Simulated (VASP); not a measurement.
# CeH2 (Fm-3m) in VASP: notebook

The runs below take CeH2 through single point, with PBE.

Program: VASP 6.6.1. These are calculated values, not measurements. Logs are shortened: lines on timing, memory, paths and dates and some standing lists are left out, and cuts for length are marked.

## Step 1: The structure

The structure is cubic, space group Fm-3m (No. 225). The conventional cell has a = 5.590 Å, b = 5.590 Å, c = 5.590 Å, α = 90.00°, β = 90.00°, γ = 90.00°. Ce (site symmetry m-3m) has 8 H at 2.42 Å as nearest neighbours. Around H (site symmetry -43m) lie 4 Ce at 2.42 Å.

## Step 2: Single point, PBE, collinear spin, ferromagnetic start

File INCAR:

```
SYSTEM = CeH2
ADDGRID  = .FALSE.      
ALGO     = Normal         ! electronic algorithm
EDIFF    = 1E-6           ! SCF threshold, eV
ENCUT    = 450            ! plane-wave cutoff, eV
GGA      = PE             ! functional
ISIF     = 2              ! what is computed and relaxed
ISMEAR   = 0              ! smearing method
ISPIN    = 2              ! spin polarisation
LASPH    = .TRUE.         ! aspherical terms in the spheres
LCHARG   = .FALSE.        ! write CHGCAR
LMAXMIX  = 6              ! l up to which the mixer works
LORBIT   = 11             ! projections on sites
LREAL    = .FALSE.        ! projectors in reciprocal space
LWAVE    = .FALSE.        ! write WAVECAR
MAGMOM   = 1 0 0          ! initial moments
NBANDS   = 18             ! bands
NELM     = 100            ! most SCF steps
PREC     = Accurate       ! precision mode
SIGMA    = 0.05           ! smearing width, eV
```

File KPOINTS:

```
k-points
0
G
  5 5 5
  0 0 0
```

File POSCAR:

```
CeH2
1.0
    0.0000000000      2.7950000000      2.7950000000
    2.7950000000      0.0000000000      2.7950000000
    2.7950000000      2.7950000000      0.0000000000
Ce H
1 2
Direct
    0.0000000000      0.0000000000      0.0000000000
    0.7500000000      0.7500000000      0.7500000000
    0.2500000000      0.2500000000      0.2500000000
```

Potentials or basis: VASP PAW PBE potentials, release 64 (Ce, H).

On the command line:

```bash
> cat potpaw_PBE.64/Ce/POTCAR potpaw_PBE.64/H/POTCAR > POTCAR
> mpirun -np 1 vasp_std > vasp.out
```

OUTCAR:

```text
SYSTEM = CeH2
   EDIFF = 1E-6
   ENCUT = 450
   GGA = PE
   ISIF = 2
   ISMEAR = 0
   ISPIN = 2
   LASPH = .TRUE.
   LORBIT = 11
   LREAL = .FALSE.
   NELM = 100
   PREC = Accurate

 Found     10 irreducible k-points:

 Following reciprocal coordinates:
            Coordinates               Weight
  0.000000  0.000000  0.000000      1.000000
  0.200000  0.000000  0.000000      8.000000
  0.400000  0.000000  0.000000      8.000000
  0.200000  0.200000  0.000000      6.000000
  0.400000  0.200000  0.000000     24.000000
 -0.400000  0.200000  0.000000     24.000000
   k-points           NKPTS =     10   k-points in BZ     NKDIM =     10   number of bands    NBANDS=     18
   number of dos      NEDOS =    301   number of ions     NIONS =      3
   total plane-waves  NPLWV =  21952
   dimension x,y,z NGX =    28 NGY =   28 NGZ =   28
   dimension x,y,z NGXF=    56 NGYF=   56 NGZF=   56
   ions per type =               1   2
   NGX,Y,Z   is equivalent  to a cutoff of  11.78, 11.78, 11.78 a.u.
   NGXF,Y,Z  is equivalent  to a cutoff of  23.55, 23.55, 23.55 a.u.
 SYSTEM =  CeH2
   PREC   = accura    normal or accurate (medium, high low for compatibility)
   ISTART =      0    job   : 0-new  1-cont  2-samecut
   ICHARG =      2    charge: 1-file 2-atom 10-const
   ISPIN  =      2    spin polarized calculation?
   LNONCOLLINEAR =      F non collinear calculations
   LSORBIT =      F    spin-orbit coupling
   LASPH  =      T    aspherical Exc in radial PAW
   ENCUT  =  450.0 eV  33.07 Ry    5.75 a.u.   6.84  6.84  6.84*2*pi/ulx,y,z
   NELM   =    100;   NELMIN=  2; NELMDL= -5     # of ELM steps
   EDIFF  = 0.1E-05   stopping-criterion for ELM
   LREAL  =      F    real-space projection
   EDIFFG = 0.1E-04   stopping-criterion for IOM
   NSW    =      0    number of steps for IOM
   IBRION =     -1    ionic relax: 0-MD 1-quasi-New 2-CG
   NFREE  =      0    steps in history (QN), initial steepest desc. (CG)
   ISIF   =      2    stress and relaxation
   ISYM   =      2    0-nonsym 1-usesym 2-fastsym
   POTIM  = 0.5000    time-step for ionic-motion
   TEBEG  =    0.0;   TEEND  =   0.0 temperature during run
   PSTRESS=    0.0 pullay stress
   NELECT =      14.0000    total number of electrons
   NUPDOWN=      -1.0000    fix difference up-down
   EMIN   =  10.00;   EMAX   =-10.00  energy-range for DOS
   EFERMI =   0.00;   METHOD = LEGACY
   ISMEAR =     0;   SIGMA  =   0.05  broadening in eV -4-tet -1-fermi 0-gaus
   EFERMI_NEDOS =   21; number of points for ismear=-14 and -15
   IALGO  =     38    algorithm
   IMIX   =      4    mixing-type and parameters
     AMIX     =   0.40;   BMIX     =  1.00
     AMIX_MAG =   1.60;   BMIX_MAG =  1.00
  volume/ion in A,a.u.               =      14.56        98.23
  Fermi-wavevector in a.u.,A,eV,Ry     =   1.120450  2.117343 17.080856  1.255408
  Thomas-Fermi vector in A             =   2.257096
   LORBIT       =     11    0 simple, 1 ext, 2 COOP (PROOUT), +10 PAW based schemes
   GGA     = PE    functional components
   LHFCALC =     F    Hartree Fock is set to
   AEXX    =    0.0000 exact exchange contribution
   IVDW    =     0    specifies the selected vdW correction
   LEPSILON=     F    determine dielectric tensor
   LRPA    =     F    only Hartree local field effects (RPA)
 spin polarized calculation
 Gauss-broadening in eV      SIGMA  =   0.05
  energy-cutoff  :      450.00
  volume of cell :       43.67
 maximum number of plane-waves:       962
   NGX = 13   NGY = 13   NGZ = 13

 number of electron      14.0000000 magnetization       0.9601664

 Free energy of the ion-electron system (eV)
  ---------------------------------------------------
  ext. energy  EPLUGINS =         0.00000000
  ---------------------------------------------------
  free energy    TOTEN  =       -14.18650625 eV

  energy without entropy =      -14.16948946  energy(sigma->0) =      -14.17799786

 E-fermi :   5.4139     XC(G=0):  -9.7137

 val. band max:        5.4063257700   @ k =  -0.4000   0.4000   0.0000
 cond. band min:       5.4266029722   @ k =   0.4000   0.0000   0.0000
 fundamental gap:      0.0202772022
 Fermi energy:         5.4139188032

 spin component 1

 k-point     1 :       0.0000    0.0000    0.0000
  band No.  band energies     occupation
      1     -29.5485      1.00000
      2     -11.9172      1.00000
      3     -11.9172      1.00000
      4     -11.9172      1.00000
      5      -1.1631      1.00000
      6       2.9064      1.00000
[... 10 lines left out ...]
     17       8.6653      0.00000
     18       8.6653      0.00000

 k-point     2 :       0.2000    0.0000    0.0000
  band No.  band energies     occupation
      1     -29.5191      1.00000
      2     -12.2301      1.00000
      3     -11.9522      1.00000
      4     -11.9522      1.00000
      5      -0.4295      1.00000
      6       2.1605      1.00000
[... 10 lines left out ...]
     17       8.5165      0.00000
     18       9.2372      0.00000

 k-point     3 :       0.4000    0.0000    0.0000
  band No.  band energies     occupation
      1     -29.4712      1.00000
      2     -12.6879      1.00000
      3     -12.0079      1.00000
      4     -12.0079      1.00000
      5       0.1216      1.00000
      6       2.3707      1.00000
[... 10 lines left out ...]
     17       9.6683      0.00000
     18      10.1228      0.00000

 k-point     4 :       0.2000    0.2000    0.0000
  band No.  band energies     occupation
      1     -29.5095      1.00000
      2     -12.2347      1.00000
      3     -12.0121      1.00000
      4     -12.0121      1.00000
      5      -0.0991      1.00000
      6       1.8083      1.00000
[... 10 lines left out ...]
     17       9.1546      0.00000
     18       9.8062      0.00000

 k-point     5 :       0.4000    0.2000    0.0000
  band No.  band energies     occupation
      1     -29.4683      1.00000
      2     -12.5608      1.00000
      3     -12.1250      1.00000
      4     -12.0749      1.00000
      5       0.7454      1.00000
      6       1.5919      1.00000
[... 10 lines left out ...]
     17       9.9873      0.00000
     18      11.8231      0.00000

 k-point     6 :      -0.4000    0.2000    0.0000
  band No.  band energies     occupation
      1     -29.4516      1.00000
      2     -12.6515      1.00000
      3     -12.2443      1.00000
      4     -12.0550      1.00000
      5       0.7065      1.00000
      6       2.0691      1.00000
[... 10 lines left out ...]
     17      10.5572      0.00000
     18      11.6027      0.00000

 [... further k-points ...]

 spin component 2

 k-point     1 :       0.0000    0.0000    0.0000
  band No.  band energies     occupation
      1     -29.1520      1.00000
      2     -11.5889      1.00000
      3     -11.5889      1.00000
      4     -11.5889      1.00000
      5      -1.0371      1.00000
      6       2.9535      1.00000
[... 10 lines left out ...]
     17       8.9253      0.00000
     18       8.9253      0.00000

 k-point     2 :       0.2000    0.0000    0.0000
  band No.  band energies     occupation
      1     -29.1217      1.00000
      2     -11.9104      1.00000
      3     -11.6247      1.00000
      4     -11.6247      1.00000
      5      -0.3094      1.00000
      6       2.2069      1.00000
[... 10 lines left out ...]
     17       8.7862      0.00000
     18       9.4096      0.00000

 k-point     3 :       0.4000    0.0000    0.0000
  band No.  band energies     occupation
      1     -29.0725      1.00000
      2     -12.3792      1.00000
      3     -11.6816      1.00000
      4     -11.6816      1.00000
      5       0.1953      1.00000
      6       2.4466      1.00000
[... 10 lines left out ...]
     17       9.9147      0.00000
     18      10.4605      0.00000

 k-point     4 :       0.2000    0.2000    0.0000
  band No.  band energies     occupation
      1     -29.1118      1.00000
      2     -11.9163      1.00000
      3     -11.6856      1.00000
      4     -11.6856      1.00000
      5       0.0243      1.00000
      6       1.8522      1.00000
[... 10 lines left out ...]
     17       9.4241      0.00000
     18       9.9519      0.00000

 k-point     5 :       0.4000    0.2000    0.0000
  band No.  band energies     occupation
      1     -29.0694      1.00000
      2     -12.2501      1.00000
      3     -11.8022      1.00000
      4     -11.7498      1.00000
      5       0.8265      1.00000
      6       1.6625      1.00000
[... 10 lines left out ...]
     17      10.2380      0.00000
     18      12.0269      0.00000

 k-point     6 :      -0.4000    0.2000    0.0000
  band No.  band energies     occupation
      1     -29.0523      1.00000
      2     -12.3421      1.00000
      3     -11.9251      1.00000
      4     -11.7297      1.00000
      5       0.7738      1.00000
      6       2.1356      1.00000
[... 10 lines left out ...]
     17      10.7857      0.00000
     18      11.8437      0.00000

 [... further k-points ...]

------------------------ aborting loop because EDIFF is reached ----------------------------------------

  FORCE on cell =-STRESS in cart. coord.  units (eV):
  Direction    XX          YY          ZZ          XY          YZ          ZX
  --------------------------------------------------------------------------------------
  -------------------------------------------------------------------------------------
  Total       -1.1356921     -1.1356921     -1.1356921      0.0000000      0.0000000     -0.0000000
  in kB      -41.6673395    -41.6673395    -41.6673395      0.0000000      0.0000000     -0.0000000
  external PRESSURE =     -41.6673395 kB  Pullay stress =       0.0000000 kB

 VOLUME and BASIS-vectors are now :
 -----------------------------------------------------------------------------
  energy-cutoff  :      450.00
  volume of cell :       43.67
      direct lattice vectors                 reciprocal lattice vectors
     0.000000000  2.795000000  2.795000000    -0.178890877  0.178890877  0.178890877
     2.795000000  0.000000000  2.795000000     0.178890877 -0.178890877  0.178890877
     2.795000000  2.795000000  0.000000000     0.178890877  0.178890877 -0.178890877

 POSITION                                       TOTAL-FORCE (eV/Angst)
 -----------------------------------------------------------------------------------
      0.00000      0.00000      0.00000         0.000000      0.000000     -0.000000
      4.19250      4.19250      4.19250         0.000000      0.000000      0.000000
      1.39750      1.39750      1.39750        -0.000000     -0.000000     -0.000000
 -----------------------------------------------------------------------------------
    total drift:                                0.000000     -0.000000      0.000000

  FREE ENERGIE OF THE ION-ELECTRON SYSTEM (eV)
  ---------------------------------------------------
  free  energy   TOTEN  =       -14.1865062526 eV

  energy  without entropy=      -14.1694894624  energy(sigma->0) =      -14.17799786

 total charge

# of ion       s       p       d       f       tot
--------------------------------------------------
    1        2.030   5.730   0.712   1.046   9.517
    2        0.540   0.005   0.000   0.000   0.545
    3        0.540   0.005   0.000   0.000   0.545
--------------------------------------------------
tot          3.110   5.740   0.712   1.046  10.607

 magnetization (x)

# of ion       s       p       d       f       tot
--------------------------------------------------
    1       -0.001   0.002   0.046   0.765   0.812
    2       -0.006   0.001   0.000   0.000  -0.005
    3       -0.006   0.001   0.000   0.000  -0.005
--------------------------------------------------
tot         -0.013   0.003   0.046   0.765   0.802
```

It took 13 s on 1 thread of Intel Xeon 6975P-C (Granite Rapids), shared host; peak memory 0.18 GiB.

The run converged, but some of its settings lie outside the range that counts as converged, so its numbers aren't taken as properties of the crystal.

What came out:

| Property | Result |
| --- | --- |
| Free energy | -14.1865 eV |
| Pressure | -4.2 GPa |
| Band gap on the k mesh | none (metal or under the smearing width) |
| Net moment | 0.96 μB per cell |
| Site moments | Ce +0.81; H -0.01 μB |
| Valence electrons inside the program's atomic spheres | Ce 9.52; H 0.55 |

Caveat: the k mesh is coarse (spacing up to 0.39 Å⁻¹), so the values aren't converged; the magnetic or orbital state may not be the lowest; spin-orbit coupling is left out, which moves the levels of the heavy elements; without U or exact exchange the f levels are misplaced, which can close gaps and shift moments and volumes.

## Step 3: Single point, PBE, collinear spin, ferromagnetic start

INCAR, as its differences from that of step 2:

```diff
@@ -4,3 +4,3 @@
 EDIFF    = 1E-6           ! SCF threshold, eV
-ENCUT    = 450            ! plane-wave cutoff, eV
+ENCUT    = 550            ! plane-wave cutoff, eV
 GGA      = PE             ! functional
```

KPOINTS is that of step 2.

POSCAR is that of step 2.

Potentials or basis: VASP PAW PBE potentials, release 64 (Ce, H).

On the command line:

```bash
> cat potpaw_PBE.64/Ce/POTCAR potpaw_PBE.64/H/POTCAR > POTCAR
> mpirun -np 1 vasp_std > vasp.out
```

Wall time 16 s (1 thread of Intel Xeon 6975P-C (Granite Rapids), shared host); peak memory 0.2 GiB.

These settings aren't checked as converged: the numbers below hold their error.

What came out:

```yaml
Free_energy: -14.1890 eV
Pressure: -3.8 GPa
Band_gap_on_the_k_mesh: none (metal or under the smearing width)
Net_moment: 0.96 μB per cell
Site_moments: Ce +0.81; H -0.01 μB
Valence_electrons_inside_the_program's_atomic_spheres: Ce 9.53; H 0.54
```

Caveat: the k mesh is coarse (spacing up to 0.39 Å⁻¹), so the values aren't converged; the magnetic or orbital state may not be the lowest; spin-orbit coupling is left out, which moves the levels of the heavy elements; without U or exact exchange the f levels are misplaced, which can close gaps and shift moments and volumes.
